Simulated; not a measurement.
Wanted: the native input for a run.

```
Task                : single point
Functional          : PBE
Potentials or basis : all-electron PAW datasets made for the crystal
Cutoff              : 180 eV (chosen from the basis error)
k mesh              : 6 × 6 × 6
Occupations         : fermi-dirac, width 0.05 eV
Spin                : no spin polarisation
```

AlAs:

```
As Al
1.0
     0.00000    2.83040    2.83040
     2.83040    0.00000    2.83040
     2.83040    2.83040    0.00000
As Al
1 1
Direct
  0.75000 0.75000 0.75000
  0.00000 0.00000 0.00000
```

The input as run:

input.yaml

```yaml
crystal:
  lattice:
    - [0.0, 2.8304, 2.8304]
    - [2.8304, 0.0, 2.8304]
    - [2.8304, 2.8304, 0.0]
  atoms:
    - { symbol: As, position: [0.75, 0.75, 0.75] }
    - { symbol: Al, position: [0.0, 0.0, 0.0] }
kpoints:
  mp_grid: { grid: [6, 6, 6] }
scf:
  occupations: { method: fermi_dirac, width: 0.05 }
hamiltonian:
  xc: pbe
  pseudopotentials: { kind: all_electron, datasets: crystal }
output:
  forces: true
  stress: true
  eigenvalues: true
```

Potentials or basis: all-electron PAW datasets made for the crystal.

Command:

```console
$ dft run input.yaml --threads 1 --pin off --max-ram 3072MiB --backend cpu --events-out ev --progress --plain --runs-dir out
```

It gave:

```yaml
Pressure: 2.6 GPa
Band_gap_on_the_k_mesh: 1.44 eV, indirect (least direct gap 2.05 eV)
```

It took 16 s on 1 thread of Intel(R) Xeon(R) Processor @ 2.50GHz (Skylake/Cascade Lake) (shared host), peak memory 0.41 GiB.
